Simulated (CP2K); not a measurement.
SiO2:

```
CELL_PARAMETERS angstrom
4.91656 0.00000 0.00000
-2.45828 4.25786 0.00000
0.00000 0.00000 5.43163
ATOMIC_POSITIONS crystal
Si 0.46880 0.00000 0.66667
Si 0.53120 0.53120 0.00000
Si 0.00000 0.46880 0.33333
O 0.73144 0.14454 0.45218
O 0.85546 0.58690 0.11885
O 0.41310 0.26856 0.78551
O 0.26856 0.41310 0.21449
O 0.58690 0.85546 0.88115
O 0.14454 0.73144 0.54782
```

The cell comes from a database or a generator and needn't be the stable form of this composition.

Program: CP2K 2026.2. Alike in all runs: task single point; potentials or basis POTENTIAL_UZH Si GTH-PBE-q4, O GTH-PBE-q6; DZVP-MOLOPT-PBE-GTH basis; no spin polarisation; cell as given; k mesh 5 × 5 × 4; smearing fermi-dirac 0.05 eV.

Problem. Order these runs on this cell by their band gap on the k mesh, lowest first.
A. level SCAN
B. level vdW-DF-cx; cutoff of the non-local correlation (Ry) 300
C. level LDA

Solution. C (6.31 eV), B (6.54 eV), A (7.04 eV).

Caveats: an odd mesh through Γ misses points on the zone boundary, where band edges often lie; the basis of atomic orbitals isn't converged, which shifts pressures, moduli and gaps.

Wall time of the runs with 9 atoms in the input: LDA single point, 1.7 min; vdW-DF-cx single point, 2 min; SCAN single point, 4.8 min. They ran on one thread of Intel Xeon 6975P-C (Granite Rapids). Launch command: `OMP_NUM_THREADS=1 cp2k.psmp -i sio2_scf.inp -o sio2_scf.out`. Each time covers all that its run computed. The hosts were shared, so the times are rough.
